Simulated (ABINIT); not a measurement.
# AlAs (F-43m) in ABINIT: settings compared

The runs below take AlAs through band structure, equation of state, with LDA-PZ, LDA-Teter, LDA.

Program: ABINIT 10.8.3 (patched build). These are calculated values, not measurements. Logs are shortened: lines on timing, memory, paths and dates and some standing lists are left out, and cuts for length are marked. The log counts tension as positive stress, the text compression.

## Step 1: The crystal as given

Symmetry: F-43m, No. 216, cubic system. The conventional cell has a = 5.661 Å, b = 5.661 Å, c = 5.661 Å, α = 90.00°, β = 90.00°, γ = 90.00°. Around As (site symmetry -43m) lie 4 Al at 2.45 Å. Al (site symmetry -43m) has 4 As at 2.45 Å as nearest neighbours.

## Step 2: Band structure, LDA-PZ, spin-orbit coupling, no magnetisation

File run.abi:

```
# Datasets: ground state, then fixed potential
ndtset 2

# Pseudopotentials
pp_dirpath "./"
pseudos "As.LDA_PW-JTH.xml, Al.LDA_PW-JTH.xml"

# Structure
acell 3*1.0
rprim
     0.0000000000     5.3486808231     5.3486808231
     5.3486808231     0.0000000000     5.3486808231
     5.3486808231     5.3486808231     0.0000000000
ntypat 2
znucl 33 13
natom 2
typat 1 2
xred
     0.7500000000     0.7500000000     0.7500000000
     0.0000000000     0.0000000000     0.0000000000

# Plane-wave basis
ecut 20.0
pawecutdg 40.0

# Exchange and correlation
ixc 2

# Bands and occupations
occopt 3
tsmear 0.05 eV

# Spin
nspinor 2
nspden 1
pawspnorb 1

# SCF cycle
nstep 100

# Output
iomode 3
prtwf 0
prteig 0
prtebands 0
prtden1 1

# Dataset 1
kptopt1 4
ngkpt1 8 8 8
nshiftk1 1
shiftk1 0.0 0.0 0.0
nband1 26
tolvrs1 1.0e-9

# Dataset 2: bands along G-X-W-K-G-L-U-W-L-K
iscf2 -2
getden2 1
nband2 34
nbdbuf2 2
tolwfr2 1.0e-12
kptopt2 -9
ndivsm2 6
prteig2 1
prtvol2 -3
kptbounds2
     0.0000000000     0.0000000000     0.0000000000
     0.5000000000     0.0000000000     0.5000000000
     0.5000000000     0.2500000000     0.7500000000
     0.3750000000     0.3750000000     0.7500000000
     0.0000000000     0.0000000000     0.0000000000
     0.5000000000     0.5000000000     0.5000000000
     0.6250000000     0.2500000000     0.6250000000
     0.5000000000     0.2500000000     0.7500000000
     0.5000000000     0.5000000000     0.5000000000
     0.3750000000     0.3750000000     0.7500000000
```

Potentials or basis: JTH PAW LDA v2.0.

Run with:

```
abinit run.abi > log 2>&1
```

run.abo:

```text
.Version 10.8.3 of ABINIT
 DATASET    1 : space group F2 3 (#196); Bravais cF (face-center cubic)
================================================================================
 Values of the parameters that define the memory need for DATASET  1.
     intxc =       0    ionmov =       0      iscf =      17    lmnmax =      18
     lnmax =       6     mgfft =      32  mpssoang =       3    mqgrid =    3001
     natom =       2  nloc_mem =       2    nspden =       1   nspinor =       2
    nsppol =       1      nsym =      12    n1xccc =       1    ntypat =       2
    occopt =       3   xclevel =       1
       mpw =        1325          nfft =       32768          nkpt =          52
 PAW method is used; the additional fine FFT grid is defined by:
   mgfftf=        45    nfftf =     91125
================================================================================
================================================================================

 DATASET    2 : space group F2 3 (#196); Bravais cF (face-center cubic)
================================================================================
 Values of the parameters that define the memory need for DATASET  2.
     intxc =       0    ionmov =       0      iscf =      -2    lmnmax =      18
     lnmax =       6     mgfft =      32  mpssoang =       3    mqgrid =    3001
     natom =       2  nloc_mem =       2    nspden =       1   nspinor =       2
    nsppol =       1      nsym =      12    n1xccc =       1    ntypat =       2
    occopt =       3   xclevel =       1
       mpw =        1325          nfft =       32768          nkpt =         103
 PAW method is used; the additional fine FFT grid is defined by:
   mgfftf=        45    nfftf =     91125
================================================================================
================================================================================

--------------------------------------------------------------------------------
------------- Echo of variables that govern the present computation ------------
--------------------------------------------------------------------------------
 -outvars: echo values of preprocessed input variables --------
            acell      1.0000000000E+00  1.0000000000E+00  1.0000000000E+00 Bohr
              amu      7.49215900E+01  2.69815390E+01
             ecut      2.00000000E+01 Hartree
           getden1          0
           getden2          1
             iscf1         17
             iscf2         -2
              ixc           2
           jdtset        1    2
           kptopt1          4
           kptopt2         -9
         kptrlatt        8    0    0      0    8    0      0    0    8
          kptrlen1     6.05134157E+01
          kptrlen2     3.00000000E+01
            natom           2
            nband1         26
            nband2         34
           nbdbuf1          0
           nbdbuf2          2
           ndtset           2
           ndivsm1          0
           ndivsm2          6
            ngfft          32      32      32
          ngfftdg          45      45      45
             nkpt1         52
             nkpt2        103
          nspinor           2
            nstep         100
             nsym          12
           ntypat           2
           occopt           3
        pawcpxocc           2
        pawecutdg      4.00000000E+01 Hartree
        pawspnorb           1
        prtebands           0
           prteig1          0
           prteig2          1
           prtvol1          0
           prtvol2         -3
            prtwf           0
            rprim      0.0000000000E+00  5.3486808231E+00  5.3486808231E+00
                       5.3486808231E+00  0.0000000000E+00  5.3486808231E+00
                       5.3486808231E+00  5.3486808231E+00  0.0000000000E+00
           shiftk1     0.00000000E+00  0.00000000E+00  0.00000000E+00
           shiftk2     5.00000000E-01  5.00000000E-01  5.00000000E-01
          spgroup         196
           tolvrs1     1.00000000E-09
           tolvrs2     0.00000000E+00
           tolwfr1     0.00000000E+00
           tolwfr2     1.00000000E-12
           tsmear      1.83746611E-03 Hartree
            typat      1  2
           useylm           1
           xangst      4.2455999971E+00  4.2455999971E+00  4.2455999971E+00
                       0.0000000000E+00  0.0000000000E+00  0.0000000000E+00
            xcart      8.0230212346E+00  8.0230212346E+00  8.0230212346E+00
                       0.0000000000E+00  0.0000000000E+00  0.0000000000E+00
[... 224 lines left out ...]

 mkfilename : getden/=0, take file _DEN from output of DATASET   1.

 Exchange-correlation functional for the present dataset will be:
  LDA: Perdew-Zunger-Ceperley-Alder - ixc=2
  J.P.Perdew and A.Zunger, PRB 23, 5048 (1981)

 Real(R)+Recip(G) space primitive vectors, cartesian coordinates (Bohr,Bohr^-1):
 R(1)=  0.0000000  5.3486808  5.3486808  G(1)= -0.0934810  0.0934810  0.0934810
 R(2)=  5.3486808  0.0000000  5.3486808  G(2)=  0.0934810 -0.0934810  0.0934810
 R(3)=  5.3486808  5.3486808  0.0000000  G(3)=  0.0934810  0.0934810 -0.0934810
 Unit cell volume ucvol=  3.0603426E+02 bohr^3
 Angles (23,13,12)=  6.00000000E+01  6.00000000E+01  6.00000000E+01 degrees

 Coarse grid specifications (used for wave-functions):

 getcut: wavevector=  0.0000  0.0000  0.0000  ngfft=  32  32  32
         ecut(hartree)=     20.000   => boxcut(ratio)=   2.10140

 Fine grid specifications (used for densities):

 getcut: wavevector=  0.0000  0.0000  0.0000  ngfft=  45  45  45
         ecut(hartree)=     40.000   => boxcut(ratio)=   2.04313
--------------------------------------------------------------------------------

================================================================================
 Non-SCF case, kpt    1 (  0.00000  0.00000  0.00000), residuals and eigenvalues=
  3.81E-13  6.80E-13  3.05E-13  7.08E-13  2.81E-13  3.94E-13  4.79E-13  4.58E-13
  2.76E-13  6.96E-13  4.02E-13  7.44E-13  2.54E-13  4.53E-13  5.41E-13  9.02E-13
  2.65E-13  4.83E-13  2.58E-13  4.67E-13  3.07E-13  5.40E-13  3.95E-13  6.59E-13
  5.52E-13  4.84E-13  7.30E-13  7.21E-13  7.38E-13  2.36E-13  8.74E-13  3.88E-13
  2.46E-05  5.07E-05
 -1.1152E+00 -1.1152E+00 -1.1152E+00 -1.1152E+00 -1.0886E+00 -1.0886E+00
 -1.0884E+00 -1.0884E+00 -1.0884E+00 -1.0884E+00 -2.6985E-01 -2.6985E-01
  1.6046E-01  1.6046E-01  1.7176E-01  1.7176E-01  1.7176E-01  1.7176E-01
  2.3570E-01  2.3570E-01  3.2367E-01  3.2367E-01  3.2494E-01  3.2494E-01
  3.2494E-01  3.2494E-01  4.8479E-01  4.8479E-01  5.0185E-01  5.0185E-01
[... 1211 lines left out ...]
  4.5342E-01  4.5343E-01  4.8470E-01  4.8630E-01  5.2093E-01  5.2114E-01
  6.9250E-01  6.9461E-01  7.1512E-01  7.1650E-01
 Non-SCF case, kpt  103 (  0.37500  0.37500  0.75000), residuals and eigenvalues=
  9.54E-13  4.09E-13  7.91E-13  5.12E-13  5.51E-13  5.58E-13  4.92E-13  4.09E-13
  6.73E-13  4.19E-13  3.53E-13  8.84E-13  2.11E-13  2.98E-13  4.32E-13  3.43E-13
  4.12E-13  5.69E-13  4.39E-13  9.10E-13  3.59E-13  3.35E-13  3.13E-13  7.33E-13
  9.06E-13  4.76E-13  5.60E-13  5.73E-13  1.81E-13  1.41E-13  6.05E-13  9.47E-13
  1.57E-08  2.91E-08
 -1.1152E+00 -1.1152E+00 -1.1152E+00 -1.1152E+00 -1.0886E+00 -1.0886E+00
 -1.0884E+00 -1.0884E+00 -1.0884E+00 -1.0884E+00 -1.9947E-01 -1.9942E-01
 -2.3647E-02 -2.1452E-02  4.0197E-02  4.3481E-02  1.0181E-01  1.0193E-01
  2.4696E-01  2.4731E-01  3.4693E-01  3.4903E-01  4.6547E-01  4.6550E-01
  4.6906E-01  4.7012E-01  4.8430E-01  4.8684E-01  5.2664E-01  5.2685E-01
  6.9777E-01  7.0194E-01  7.2981E-01  7.3067E-01

--- !ResultsGS
iteration_state: {dtset: 2, }
comment   : Summary of ground state results
lattice_vectors:
- [  0.0000000,   5.3486808,   5.3486808, ]
- [  5.3486808,   0.0000000,   5.3486808, ]
- [  5.3486808,   5.3486808,   0.0000000, ]
lattice_lengths: [   7.56418,    7.56418,    7.56418, ]
lattice_angles: [ 60.000,  60.000,  60.000, ] # degrees, (23, 13, 12)
lattice_volume:   3.0603426E+02
convergence: {deltae:  0.000E+00, res2:  0.000E+00, residm:  9.999E-13, diffor:  0.000E+00, }
etotal    :  -1.16298022E+02
entropy   :   0.00000000E+00
fermie    :   1.94461394E-01
cartesian_stress_tensor: null
pressure_GPa: null
xred      :
- [  7.5000E-01,   7.5000E-01,   7.5000E-01, As]
- [  0.0000E+00,   0.0000E+00,   0.0000E+00, Al]
cartesian_forces: null
force_length_stats: {min: null, max: null, mean: null, }
...

 Integrated electronic density in atomic spheres:
 ------------------------------------------------
 Atom  Sphere_radius  Integrated_density
    1        2.10392         12.78772367
    2        1.90363          0.75811453

================================================================================

 ----iterations are completed or convergence reached----

 Mean square residual over all n,k,spin=   53.019E-14; max=  99.986E-14
 reduced coordinates (array xred) for    2 atoms
       0.750000000000      0.750000000000      0.750000000000
       0.000000000000      0.000000000000      0.000000000000

 cartesian coordinates (angstrom) at end:
    1      4.24559999708737     4.24559999708737     4.24559999708737
    2      0.00000000000000     0.00000000000000     0.00000000000000
 length scales=  1.000000000000  1.000000000000  1.000000000000 bohr
              =  0.529177210544  0.529177210544  0.529177210544 angstroms
 Eigenvalues (hartree) for nkpt= 103  k points:
 kpt#   1, nband= 34, wtk=  1.00000, kpt=  0.0000  0.0000  0.0000 (reduced coord)
  -1.11522   -1.11522   -1.11522   -1.11522   -1.08860   -1.08860   -1.08839   -1.08839
  -1.08839   -1.08839   -0.26985   -0.26985    0.16046    0.16046    0.17176    0.17176
   0.17176    0.17176    0.23570    0.23570    0.32367    0.32367    0.32494    0.32494
   0.32494    0.32494    0.48479    0.48479    0.50185    0.50185    0.50185    0.50185
   0.58395    0.58435
 kpt#   2, nband= 34, wtk=  1.00000, kpt=  0.0294  0.0000  0.0294 (reduced coord)
  -1.11522   -1.11522   -1.11522   -1.11522   -1.08860   -1.08860   -1.08839   -1.08839
  -1.08839   -1.08839   -0.26943   -0.26943    0.15788    0.15788    0.16804    0.16804
   0.17048    0.17048    0.24106    0.24106    0.32269    0.32269    0.32609    0.32609
   0.32677    0.32677    0.48720    0.48720    0.49560    0.49560    0.50241    0.50241
   0.58523    0.58547
 kpt#   3, nband= 34, wtk=  1.00000, kpt=  0.0588  0.0000  0.0588 (reduced coord)
  -1.11522   -1.11522   -1.11522   -1.11522   -1.08860   -1.08860   -1.08839   -1.08839
  -1.08839   -1.08839   -0.26818   -0.26818    0.14881    0.14881    0.16158    0.16158
   0.16685    0.16685    0.25384    0.25384    0.31796    0.31796    0.33145    0.33145
   0.33212    0.33212    0.47951    0.47951    0.49544    0.49544    0.50409    0.50409
[... 587 lines left out ...]
   0.43574    0.43576    0.49072    0.49191    0.52182    0.52201    0.66662    0.66705
   0.70753    0.71058
 kpt# 102, nband= 34, wtk=  1.00000, kpt=  0.3875  0.3875  0.7250 (reduced coord)
  -1.11520   -1.11520   -1.11519   -1.11519   -1.08857   -1.08856   -1.08838   -1.08838
  -1.08837   -1.08836   -0.20069   -0.20064   -0.02252   -0.02020    0.03885    0.04227
   0.10479    0.10491    0.25117    0.25150    0.36330    0.36561    0.44935    0.44967
   0.45342    0.45343    0.48470    0.48630    0.52093    0.52114    0.69250    0.69461
   0.71512    0.71650
 kpt# 103, nband= 34, wtk=  1.00000, kpt=  0.3750  0.3750  0.7500 (reduced coord)
  -1.11520   -1.11520   -1.11519   -1.11519   -1.08857   -1.08856   -1.08838   -1.08838
  -1.08837   -1.08836   -0.19947   -0.19942   -0.02365   -0.02145    0.04020    0.04348
   0.10181    0.10193    0.24696    0.24731    0.34693    0.34903    0.46547    0.46550
   0.46906    0.47012    0.48430    0.48684    0.52664    0.52685    0.69777    0.70194
   0.72981    0.73067

== END DATASET(S) ==============================================================
================================================================================

 -outvars: echo values of variables after computation  --------
            acell      1.0000000000E+00  1.0000000000E+00  1.0000000000E+00 Bohr
           etotal1    -1.1629802192E+02
            fcart1     3.9329867497E-31  1.9664933749E-30 -3.9329867497E-31
                      -3.9329867497E-31 -1.9664933749E-30  3.9329867497E-31
            rprim      0.0000000000E+00  5.3486808231E+00  5.3486808231E+00
                       5.3486808231E+00  0.0000000000E+00  5.3486808231E+00
                       5.3486808231E+00  5.3486808231E+00  0.0000000000E+00
           strten1     4.3762961984E-05  4.3762961984E-05  4.3762961984E-05
                       0.0000000000E+00  0.0000000000E+00  0.0000000000E+00
           xangst      4.2455999971E+00  4.2455999971E+00  4.2455999971E+00
                       0.0000000000E+00  0.0000000000E+00  0.0000000000E+00
             xred      7.5000000000E-01  7.5000000000E-01  7.5000000000E-01
                       0.0000000000E+00  0.0000000000E+00  0.0000000000E+00
 Calculation completed.
```

It took 5.6 min on 1 thread of Arm Neoverse V1, shared host; peak memory 0.22 GiB.

What came out:

| Quantity | Value |
| --- | --- |
| Free energy | -3164.6304 eV |
| Pressure | -1.3 GPa |
| Band gap on the k mesh | 1.25 eV, indirect (least direct gap 1.74 eV) |
| Band gap along the path | 1.25 eV, indirect (least direct gap 1.74 eV) |
| Valence electrons inside the program's atomic spheres | As 12.79; Al 0.76 |

Levels at the corners of the path, in eV from the valence-band top:
```csv
point,band 15,band 16,band 17,band 18,band 19,band 20,band 21,band 22
Γ,0.00,0.00,0.00,0.00,1.74,1.74,4.13,4.13
X,-2.34,-2.34,-2.21,-2.21,1.25,1.25,2.11,2.11
W,-3.37,-3.24,-2.93,-2.93,4.15,4.15,5.41,5.51
K,-3.58,-3.49,-1.90,-1.90,2.05,2.06,4.77,4.82
Γ,0.00,0.00,0.00,0.00,1.74,1.74,4.13,4.13
L,-1.02,-1.02,-0.84,-0.84,1.91,1.91,4.54,4.54
U,-3.58,-3.49,-1.90,-1.90,2.05,2.06,4.77,4.82
W,-3.37,-3.24,-2.93,-2.93,4.15,4.15,5.41,5.51
L,-1.02,-1.02,-0.84,-0.84,1.91,1.91,4.54,4.54
K,-3.58,-3.49,-1.90,-1.90,2.05,2.06,4.77,4.82
```

## Step 3: Equation of state, LDA-Teter

File run.abi:

```
# Datasets: one volume each
ndtset 7
getwfk -1
scalecart1 3*0.9795861087
scalecart2 3*0.9864848297
scalecart3 3*0.9932883884
scalecart4 3*1.0000000000
scalecart5 3*1.0066227096
scalecart6 3*1.0131594038
scalecart7 3*1.0196128224

# Pseudopotentials
pp_dirpath "./"
pseudos "As.LDA_PW-JTH_sp.xml, Al.LDA_PW-JTH.xml"

# Structure
acell 3*1.0 Angstrom
rprim
     0.0000000000     2.8304000000     2.8304000000
     2.8304000000     0.0000000000     2.8304000000
     2.8304000000     2.8304000000     0.0000000000
ntypat 2
znucl 33 13
natom 2
typat 1 2
xred
     0.7500000000     0.7500000000     0.7500000000
     0.0000000000     0.0000000000     0.0000000000

# Plane-wave basis
ecut 20.0
pawecutdg 40.0

# k points
kptopt 1
ngkpt 8 8 8
nshiftk 1
shiftk 0.0 0.0 0.0

# Exchange and correlation
ixc 1

# Bands and occupations
nband 8
occopt 3
tsmear 0.00183747

# SCF cycle
nstep 100
tolvrs 1.0e-9

# Output
iomode 3
prtwf 1
prtden 0
prteig 0
prtebands 0
enunit 1
```

Potentials or basis: JTH PAW LDA v2.0 sp.

Run with:

```
abinit run.abi > log 2>&1
```

It took 46 s on 1 thread of Arm Neoverse V1, shared host; peak memory 0.12 GiB.

The run converged. Its results:

```
Equilibrium volume                      : 22.36 Å³/atom
Bulk modulus                            : 76 GPa
Pressure derivative of the bulk modulus : 4.3
```

Energy against volume, from the lowest point:
| volume (Å³/atom) | energy (meV/atom) |
| --- | --- |
| 21.314 | 12.26 |
| 21.768 | 3.63 |
| 22.221 | 0.00 |
| 22.675 | 0.85 |
| 23.128 | 5.74 |
| 23.582 | 14.24 |
| 24.035 | 25.99 |

Caveat: pressures at fixed basis lie under the slope of the energies; this set keeps more shells in the core, which shifts pressures and gaps. Zero-point motion and thermal expansion aren't in these numbers.

(Continued in part 2 of 2.)
